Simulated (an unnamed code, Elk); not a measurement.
Ga₂Cu by two all-electron programs

```yaml
crystal:
  lattice:
    - [2.83000, 0.00000, 0.00000]
    - [0.00000, 2.83000, 0.00000]
    - [0.00000, 0.00000, 5.83900]
  atoms:
    - { symbol: Ga, position: [0.50000, 0.50000, 0.29500] }
    - { symbol: Ga, position: [0.50000, 0.50000, 0.70500] }
    - { symbol: Cu, position: [0.00000, 0.00000, 0.00000] }
```

Atom numbers follow the list: Ga1, Ga2, Cu3.

The cell is COD entry 1524302, as deposited and not checked against the literature; nothing was relaxed.

Levels of theory: DFT, PBE, all-electron LAPW, scalar-relativistic (unnamed code); DFT, PBE, all-electron APW+lo, Dirac cores, scalar-relativistic bands (Elk 11.2.3 with local patches).

For LAPW: a Γ-centred 14×14×7 k mesh, Fermi–Dirac smearing of 0.08 eV, basis error target 1 meV/atom, no spin polarisation. Elk uses a Γ-centred 10×10×5 k mesh, Fermi–Dirac smearing of 0.0816 eV, R·Kmax = 8 on the mean sphere radius, lmax = 10.

Levels are in eV from the Fermi level of each run, named by the unnamed code's filling and matched by band index.

Problem. Give the gap or its absence and band levels at some symmetry points as each program finds them.

Solution. Gap: none: with an odd electron count and no spin polarisation the bands can't all be full, a metal in this set-up (spin order or a larger cell could open a gap).
```csv
quantity,unnamed code,Elk,difference
"third level below zero at M (0.500, 0.500, 0.000)",-2.090,-2.083,+0.007
"highest filled level at M (0.500, 0.500, 0.000)",-2.076,-2.082,-0.006
"lowest empty level at M (0.500, 0.500, 0.000)",1.357,1.349,-0.008
"third empty level at M (0.500, 0.500, 0.000)",2.568,2.563,-0.005
"third level below zero at Γ (0.000, 0.000, 0.000)",-3.213,-3.220,-0.007
"highest filled level at Γ (0.000, 0.000, 0.000)",-2.875,-2.880,-0.005
"lowest empty level at Γ (0.000, 0.000, 0.000)",6.296,6.296,0.000
"third empty level at Γ (0.000, 0.000, 0.000)",6.587,6.587,0.000
"third level below zero at R (0.000, 0.500, 0.500)",-3.288,-3.291,-0.003
"highest filled level at R (0.000, 0.500, 0.500)",-1.914,-1.921,-0.007
"lowest empty level at R (0.000, 0.500, 0.500)",3.301,3.299,-0.002
"third empty level at R (0.000, 0.500, 0.500)",5.850,5.846,-0.004
```

Problem. How closely do the listed levels (all under 8 eV) agree, and where least?

Solution. On average within 5 meV; the largest difference is 8 meV, for the lowest empty level at M (0.500, 0.500, 0.000). Mesh, smearing or basis can differ between the runs, so the differences give a measure of numerical error and don't rank the programs.

Wall times with 3 atoms in the input: unnamed code, 2 min on one thread of Arm Neoverse V2. Time covers all that its run computed. Some hosts were shared with other jobs. The unnamed code was a development build.
